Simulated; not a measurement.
# InP: Sn on an In site

Theory: DFT PBE, scalar-relativistic, plane waves, PAW. (420 eV cutoff, 2×2×2 k-mesh, shifted by half a step, Gaussian smearing of 0.01 eV, collinear spin in charge 0 alone)

Host crystal, relaxed:

```
In P
1.0
     4.20628    0.00000    0.00000
    -2.10314    3.64274    0.00000
     0.00000    0.00000    6.90505
In P
2 2
Direct
  0.66667 0.33333 0.50017
  0.33333 0.66667 0.00017
  0.66667 0.33333 0.87483
  0.33333 0.66667 0.37483
```

Supercell of 48 atoms, rows in host cell vectors: -2 0 -1; 2 2 -1; 0 -2 -1. Atoms relax at the host's cell, keeping the symmetry that the supercell leaves at the site. The cell is small, so energies carry finite-size errors of tenths of an eV. The host's Kohn–Sham gap is 0.50 eV. Atoms are taken from and returned to the elements' standard states. Charged cells are corrected for image charges with the computed static dielectric tensor (mean 14.2) and aligned with the host's potential at far atoms (alignment terms reach 0.06 eV). No band-filling term is added, and the Fermi level counts from the host's valence band top.

Defect: Sn on an In site at (0.667, 0.333, 0.500) of the host cell.

(1) What is the formation energy of the neutral defect?

(2) Does the neutral defect carry a moment, and how do its surroundings relax?

(3) Charges +1, 0, -1 were computed. Which is stable where in the gap?

## Answers

(1) 1.15 eV.

(2) It changes the cell's moment by 0.50 μB (a fraction, from partly filled bands). The nearest neighbours before are 3 P at 2.58 Å, 1 P at 2.59 Å; after relaxation the atoms near the site are 3 P at 2.62 Å, 1 P at 2.64 Å; the largest move is 0.05 Å.

(3) Among the charges computed the stable one is +1 at the valence band top and stays so across the gap. In charge 0, -1 the extra carrier would gain by moving to a band edge of the host, so it isn't bound in the gap. In charge 0 the cell has partly filled bands: a level of the defect may be part filled, the carrier may sit in the host's bands, or levels may cross between the k points, so transitions that involve it are doubtful. Levels between neighbouring charges: (+1/0) 1.15 eV, (0/-1) 1.45 eV.

Time and hardware: 7 of the runs behind this took 5.6 s to 6.6 min of wall time each (median 33 s), on 1 to 4 threads of Arm Neoverse V1 (where recorded). Among them: PBE single point, 33 s on 4 threads; PBE relaxation (3 runs), 3 to 6.6 min each on 4 threads. Launch command of the longest: `dft run input.yaml --threads 4 --pin off --max-ram 6144MiB --backend cpu --events-out ev --progress --plain --runs-dir out`. The times give a sense of scale, and aren't a controlled comparison. Some machines were shared, and the program was a development build.
